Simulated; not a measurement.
# ZrBrN (R-3m): reference runs

Reference runs on ZrBrN: the cell as given and a disturbed copy.

Program: an electronic-structure code. These are calculated values, not measurements. Logs are shortened: lines on timing, memory, paths and dates and some standing lists are left out, and cuts for length are marked.

## Step 1: Starting point

The structure is trigonal, space group R-3m (No. 166). The conventional cell has a = 3.654 Å, b = 3.654 Å, c = 30.452 Å, α = 90.00°, β = 90.00°, γ = 120.00°. Zr (site symmetry 3m) has 4 N at 2.15 to 2.16 Å as nearest neighbours. Around Br (site symmetry 3m) lie 3 Zr at 2.89 Å and 3 N at 3.21 Å. N (site symmetry 3m) has 4 Zr at 2.15 to 2.16 Å as nearest neighbours.

The cell comes from a database or a generator and needn't be the stable form of this composition.

## Step 2: Single point, PBE

input.yaml reads:

```yaml
crystal:
  lattice:
    - [1.8270610019, 1.0548541613, 10.1508053798]
    - [-1.8270610019, 1.0548541613, 10.1508053798]
    - [0.0, -2.1097083225, 10.1508053798]
  atoms:
    - { symbol: Zr, position: [0.12402943, 0.12402943, 0.12402943] }
    - { symbol: Zr, position: [0.87597057, 0.87597057, 0.87597057] }
    - { symbol: Br, position: [0.39237014, 0.39237014, 0.39237014] }
    - { symbol: Br, position: [0.60762986, 0.60762986, 0.60762986] }
    - { symbol: "N", position: [0.19505355, 0.19505355, 0.19505355] }
    - { symbol: "N", position: [0.80494645, 0.80494645, 0.80494645] }
hamiltonian:
  xc: pbe
  pseudopotentials: { kind: paw }
kpoints:
  mp_grid: { grid: [8, 8, 8] }
scf:
  occupations: { method: fermi_dirac, width: 0.05 }
output:
  forces: true
  stress: true
  eigenvalues: true
```

Potentials or basis: built-in PAW.

On the command line:

```bash
$ dft run input.yaml --threads 2 --pin off --max-ram 5120MiB --backend cpu --events-out ev --progress --plain --runs-dir out
```

What it wrote:

```text
Warning: RAYON_NUM_THREADS=2 ignored (pool sized by the plan → 2); use --threads N
basis.fft_grid_basis auto: the FFT boxes are laid along the combinations [[1, 0, -1], [0, 1, -1], [0, 0, 1]] of the cell's own vectors, 3.654, 3.654 and 10.368 Å long. The dense box has 25×25×72 points. Along the cell's own vectors, as sized, it would have 72×72×72, 8.29 times as many. Of the 12 symmetry operations that the crystal satisfies within crystal.symmetry.tolerance (time reversal apart; of a slab, those that keep its plane) the dense box along the cell's own vectors carries 12, and the one as laid loses 8 of those. basis.fft_grid_basis: typed keeps the cell's own vectors: state it where this run's energies or levels are differenced outside the engine with another run's, or held beside a run that keeps those vectors.
Engine: dft, aarch64-unknown-linux-gnu
Pseudopotentials: kind: paw
Pseudopotential: Zr, paw, valence charge 12, recommended cutoff 420 eV (normal), Zr.paw
Pseudopotential: Br, paw, valence charge 7, recommended cutoff 420 eV (normal), Br.paw
Pseudopotential: N, paw, valence charge 5, recommended cutoff 420 eV (normal), N.paw
Functional definition: PBE
  parameter kappa = 0.804
  parameter beta = 0.06672455060314922
  exchange = pbe_x(kappa = kappa, mu = beta*pi^2/3)
  correlation = pbe_c(beta = beta)
Crystal: 6 atoms, lattice volume = 117.381 Å³
Basis set: ecut = 420 eV, 2265 PW (Γ), FFT grids on a1−a3, a2−a3, a3, exchange–correlation on 50×50×144 points (8 copies of the dense FFT grid, shifted against one another)
Bands: 30, of which v1, the nominal top of the filled ones, is band 24 counted from 1 (23 counted from 0)
Symmetry: 12 space group operations
Space group: R-3m (ITA 166), of the structure as read, at distance tolerance 4.9e-5 Å
k-points: 65 of 512
Non-local potential: Zr, projectors of the file, l = 0: 3, l = 1: 2, l = 2: 2, l = 3: 2
Non-local potential: Br, projectors of the file, l = 0: 2, l = 1: 2, l = 2: 2
Non-local potential: N, projectors of the file, l = 0: 2, l = 1: 2, l = 2: 1
PAW form: soft (Blöchl's): semilocal exchange-correlation on the pseudo side does not see the compensation charge
PAW one-centre angular grid: Zr, 590 points (default); XC on 64 Gauss nodes
PAW one-centre angular grid: Br, 110 points (default); XC on 64 Gauss nodes
PAW one-centre angular grid: N, 110 points (default); XC on 64 Gauss nodes
Initial density: superposition of atomic densities (neutral atoms: chi_scale 0, normalization atom), corrected by the library's trained network
Initial wavefunctions: pseudopotential atomic-orbital guess
Functional: x = pbe(κ = 0.804, μ = 0.2195149727645171), c = pbe(β = 0.06672455060314922)
SCF iter   1: F=—  HF=-14711.943525 eV  |F-HF|=—  |Δ(HF+E_count)|=         —  Δρ=3.00e-3  dr2=7.06e-3  ethr=1.77e-3  ⟨swp⟩=6.5  Hψ=9328  notcnv=0
preconditioner: auto → Resta (q_TF=auto, 2.351 Å⁻¹)  ε∞=5.5  [insulator: Δε(μ)=1.626 eV  Ē_g=9.099 eV  σ=0.050 eV  W_gap=1.00  n_scr=30 (ndim 8)  ℏωp=19.4 eV  f_vac=0.081  D(μ)=0.00/eV (n_scr^D=0)  ε∞_Penn≈5.5]
SCF iter   2: F=—  HF=-14711.946585 eV  |F-HF|=—  |Δ(HF+E_count)|=   3.06e-3  Δρ=1.53e-3  dr2=1.56e-3  ethr=1.47e-5  ⟨swp⟩=2.4  Hψ=4163  notcnv=0  defer=8
SCF iter   3: F=—  HF=-14711.947628 eV  |F-HF|=—  |Δ(HF+E_count)|=   1.04e-3  Δρ=7.78e-4  dr2=4.48e-4  ethr=3.24e-6  ⟨swp⟩=2.0  Hψ=2624  notcnv=0  defer=6
automatic band count: iteration 3 solves 29 bands in place of 30: the levels show a gap, and the empty bands left out lie too high to hold charge; the band table lists the bands solved (type scf.n_extra_bands for more)
SCF iter   4: F=—  HF=-14711.948168 eV  |F-HF|=—  |Δ(HF+E_count)|=   5.40e-4  Δρ=1.58e-4  dr2=4.38e-5  ethr=9.34e-7  ⟨swp⟩=2.5  Hψ=3237  notcnv=0  defer=6
SCF iter   5: F=—  HF=-14711.948261 eV  |F-HF|=—  |Δ(HF+E_count)|=   9.24e-5  Δρ=8.58e-5  dr2=1.72e-5  ethr=9.12e-8  ⟨swp⟩=2.8  Hψ=3064  notcnv=0  defer=6
SCF iter   6: F=—  HF=-14711.948263 eV  |F-HF|=—  |Δ(HF+E_count)|=   2.27e-6  Δρ=2.46e-5  dr2=1.22e-6  ethr=3.58e-8  ⟨swp⟩=2.0  Hψ=2627  notcnv=0  defer=6
SCF iter   7: F=-14711.948264 eV  HF=-14711.948264 eV  |F-HF|=3.18e-9  |Δ(HF+E_count)|=   1.53e-6  Δρ=4.40e-6  dr2=4.78e-8  ethr=2.08e-10  ⟨swp⟩=7.6  Hψ=9930  notcnv=0
SCF 1 converged in 7 iterations: F = -14711.948264 eV  dr2 = 4.78e-8
SCF converged after 7 iterations
Free energy (F): -14711.948264 eV
Harris-Foulkes:  -14711.948264 eV  (|F-HF|=3.18e-9)
Internal energy: -14711.948264 eV  (E = F + TS)
E sigma→0 (E₀):  -14711.948264 eV
Fermi energy:    8.570339 eV
--- Per-component energies (eV) ---
  E_band       = -307.305549
  E_kinetic    = 1197.794039
  E_local      = -4657.046842  (includes V_loc(G=0)·N_el)
  E_nonlocal   = 386.804288
  E_hartree    = 1865.402166
  E_xc         = -975.948266
  E_vxc        = -746.280449  (∫ρ·V_xc dr)
  E_paw        = -10653.816413  (= ΣΔE_a)
  E_vpaw       = -219.371382  (= ΣTr[D̂ρ^β])
  E_aug_tail   = 0.000246  (compensation charges beyond the density's cutoff)
  E_ewald      = -1875.137482
  E_smearing   = -0.000000  (= −TS)
  E_closure    = -0.000000  (closes the sum)
  Σ components = -14711.948264   (vs F -14711.948264, Δ=0.00e0)
--- Forces (eV/Å), atoms counted from 1 ---
  atom   1  Zr     0.00000000     0.00000000     0.05019484
  atom   2  Zr    -0.00000000    -0.00000000    -0.05019484
  atom   3  Br     0.00000000    -0.00000000    -0.06324506
  atom   4  Br    -0.00000000     0.00000000     0.06324506
  atom   5  N      0.00000000     0.00000000     0.05183890
  atom   6  N     -0.00000000    -0.00000000    -0.05183890
  max |Σ_I F_I| component: 2.08e-17 eV/Å
--- Stress (GPa, compression-positive) ---
        0.979661       0.000000      -0.000000
        0.000000       0.979661       0.000000
       -0.000000       0.000000       1.155786
  P = ⅓ Tr σ = 1.0384 GPa (10.384 kbar)
--- Band table (eV; the first three rows and the last of 65) ---
  k-point 0: bands = ["-40.6273", "-40.5743", "-18.9604", "-18.5976", "-18.5976", "-18.5242", "-18.5144", "-18.5144", "-6.9985", "-6.7552", "-5.4263", "-5.0263", "3.7541", "3.7833", "3.7833", "4.3650", "4.3650", "4.7067", "5.1833", "7.0247", "7.0247", "7.1005", "7.1005", "7.8026", "10.3436", "10.3436", "11.0134", "11.3995", "11.3995"]
  k-point 1: bands = ["-40.6221", "-40.5727", "-18.9530", "-18.6733", "-18.6120", "-18.5571", "-18.5222", "-18.5081", "-6.8834", "-6.6760", "-5.3640", "-4.9652", "3.5638", "3.7242", "3.9049", "4.1840", "4.6073", "4.9639", "5.4728", "6.3332", "6.5593", "6.7799", "7.0068", "7.6768", "10.4661", "10.5570", "11.0410", "11.5066", "11.9945"]
  k-point 2: bands = ["-40.6089", "-40.5694", "-18.9515", "-18.8173", "-18.6455", "-18.6344", "-18.5417", "-18.5108", "-6.6174", "-6.4887", "-5.1976", "-4.8227", "3.3231", "3.7257", "4.1272", "4.2154", "4.7234", "5.2438", "5.3220", "5.7755", "6.1036", "6.3704", "6.7374", "7.2323", "10.6856", "10.8721", "11.4526", "11.7240", "12.6865"]
  k-point 64: bands = ["-40.6273", "-40.5743", "-18.9604", "-18.5976", "-18.5976", "-18.5242", "-18.5144", "-18.5144", "-6.9324", "-6.8359", "-5.4014", "-5.0343", "3.7842", "3.7842", "3.9326", "4.1353", "4.3638", "4.3638", "5.7999", "6.9876", "6.9876", "7.1417", "7.1417", "7.5093", "10.3451", "10.3451", "11.0398", "11.3823", "11.3823"]
```

It took 5.9 s on 2 threads of Arm Neoverse V2, shared host; peak memory 0.48 GiB.

What came out:

```
Free energy            : -14711.9483 eV
Pressure               : 1.0 GPa
Largest force          : 0.063 eV/Å
Band gap on the k mesh : 1.65 eV, indirect (least direct gap 2.21 eV)
```

Forces in eV/Å, atoms in the order of the input:
```
Zr   0.000  0.000  0.050
Zr   0.000  0.000 -0.050
Br   0.000  0.000 -0.063
Br   0.000  0.000  0.063
N    0.000  0.000  0.052
N    0.000  0.000 -0.052
```

A k mesh can miss the band edges.

## Step 3: Single point, PBE (atoms moved at random, drawn with an rms of 0.05 Å)

input.yaml reads:

```yaml
crystal:
  lattice:
    - [1.8270610019, 1.0548541613, 10.1508053798]
    - [-1.8270610019, 1.0548541613, 10.1508053798]
    - [0.0, -2.1097083225, 10.1508053798]
  atoms:
    - { symbol: Zr, position: [0.118188, 0.12493, 0.132352] }
    - { symbol: Zr, position: [0.869126, 0.88422, 0.877236] }
    - { symbol: Br, position: [0.397601, 0.394512, 0.384132] }
    - { symbol: Br, position: [0.60387, 0.609624, 0.605977] }
    - { symbol: "N", position: [0.185658, 0.193872, 0.208413] }
    - { symbol: "N", position: [0.799865, 0.797085, 0.81619] }
hamiltonian:
  xc: pbe
  pseudopotentials: { kind: paw }
kpoints:
  mp_grid: { grid: [8, 8, 8] }
scf:
  occupations: { method: fermi_dirac, width: 0.05 }
output:
  forces: true
  stress: true
  eigenvalues: true
  write_density: true
  write_potential: true
  elf: true
  volumetric_format: npy
```

Potentials or basis: built-in PAW.

On the command line:

```bash
$ dft run input.yaml --threads 2 --pin off --max-ram 5120MiB --backend cpu --events-out ev --progress --plain --runs-dir out
```

What it wrote:

```text
Warning: RAYON_NUM_THREADS=2 ignored (pool sized by the plan → 2); use --threads N
basis.fft_grid_basis auto: the FFT boxes are laid along the combinations [[1, -1, 0], [0, 1, 0], [0, -1, 1]] of the cell's own vectors, 3.654, 10.368 and 3.654 Å long. The dense box has 25×72×25 points. Along the cell's own vectors, as sized, it would have 72×72×72, 8.29 times as many. basis.fft_grid_basis: typed keeps the cell's own vectors: state it where this run's energies or levels are differenced outside the engine with another run's, or held beside a run that keeps those vectors. Those combinations have planes normal to reciprocal vector 3, as the cell's own vectors have. Each planar average written beside output.write_density, output.write_potential has a row for each plane of the box: 25. The volumetric files lie along those combinations, not along the cell's own vectors: a cube or XSF file states them, and fields.json those of NumPy files.
[... 72 lines left out ...]
  k-point 1: bands = ["-40.6879", "-40.5176", "-18.9646", "-18.7290", "-18.6672", "-18.5295", "-18.4958", "-18.4841", "-7.0482", "-6.5421", "-5.3706", "-5.0071", "3.4913", "3.7467", "3.8744", "4.1450", "4.5350", "4.9594", "5.5037", "6.2102", "6.6228", "6.7068", "7.1232", "7.6668", "10.4491", "10.5091", "11.0411", "11.5294", "11.9588", "12.2027"]
  k-point 2: bands = ["-40.6781", "-40.5107", "-18.9692", "-18.8612", "-18.6982", "-18.6134", "-18.5087", "-18.5015", "-6.8068", "-6.3200", "-5.2032", "-4.8534", "3.2905", "3.6719", "4.1057", "4.2211", "4.6686", "5.1637", "5.3682", "5.8049", "6.1338", "6.2529", "6.8213", "7.2187", "10.6619", "10.8362", "11.5032", "11.7473", "12.6218", "13.0485"]
  k-point 259: bands = ["-40.6919", "-40.5205", "-18.9718", "-18.6611", "-18.6542", "-18.5160", "-18.4768", "-18.4708", "-7.1369", "-6.6671", "-5.4082", "-5.0802", "3.7321", "3.7551", "3.8815", "4.2010", "4.2821", "4.3239", "5.8167", "6.7977", "6.8323", "7.2739", "7.3479", "7.5044", "10.2760", "10.3479", "10.9559", "11.3770", "11.4205", "11.7986"]
```

rho_z.tsv:

```text
# z_ang	rho[e/angstrom^3]
# format = dft-planar-average/11
# lattice	1.827061002	1.054854161	10.150805380
# lattice	-1.827061002	1.054854161	10.150805380
# lattice	0.000000000	-2.109708322	10.150805380
# sites	6
# site	40	-0.012318045	-0.022770082	3.811322896
# site	40	-0.027577659	-0.001187766	26.702525918
# site	35	0.005643791	0.025157217	11.939834074
# site	35	-0.010512909	0.001624475	18.469096015
# site	7	-0.015007479	-0.039341841	5.968094967
# site	7	0.005079230	-0.037373483	24.495314494
0.000000	4.810931e-1
0.414709	4.797280e-1
0.829418	4.792463e-1
1.244127	4.836840e-1
1.658836	4.904964e-1
2.073545	4.899057e-1
[... 17 lines left out ...]
9.538307	4.793889e-1
9.953016	4.802718e-1
```

v_z.tsv:

```text
# z_ang	v_es[eV]	v_tot[eV]
# format = dft-planar-average/11
# xc	pbe
# density_cutoff_ev	1680
# datasets	Zr=:simpson_from_first_knot:soft	Br=:simpson_from_first_knot:soft	N=:simpson_from_first_knot:soft
# lattice	1.827061002	1.054854161	10.150805380
# lattice	-1.827061002	1.054854161	10.150805380
# lattice	0.000000000	-2.109708322	10.150805380
# sites	6
# site	40	-0.012318045	-0.022770082	3.811322896
# site	40	-0.027577659	-0.001187766	26.702525918
# site	35	0.005643791	0.025157217	11.939834074
# site	35	-0.010512909	0.001624475	18.469096015
# site	7	-0.015007479	-0.039341841	5.968094967
# site	7	0.005079230	-0.037373483	24.495314494
0.000000	3.344613e0	-6.492436e0
0.414709	3.325861e0	-6.526558e0
0.829418	3.183154e0	-6.693082e0
1.244127	2.944066e0	-6.968920e0
1.658836	2.623045e0	-7.328340e0
2.073545	2.346622e0	-7.654981e0
[... 17 lines left out ...]
9.538307	3.092350e0	-6.715274e0
9.953016	3.232119e0	-6.587176e0
```

Run time: 54 s. Hardware: 2 threads of Arm Neoverse V2, shared host; peak memory 0.87 GiB.

What came out:

```yaml
Free_energy: -14711.9001 eV
Pressure: 1.4 GPa
Largest_force: 0.714 eV/Å
Band_gap_on_the_k_mesh: 1.60 eV, indirect (least direct gap 2.19 eV)
```

Forces in eV/Å, atoms in the order of the input:
```
Zr   0.158 -0.090 -0.617
Zr   0.172 -0.360 -0.553
Br  -0.021 -0.116  0.109
Br  -0.030 -0.060  0.472
N   -0.030  0.384 -0.035
N   -0.249  0.242  0.624
```
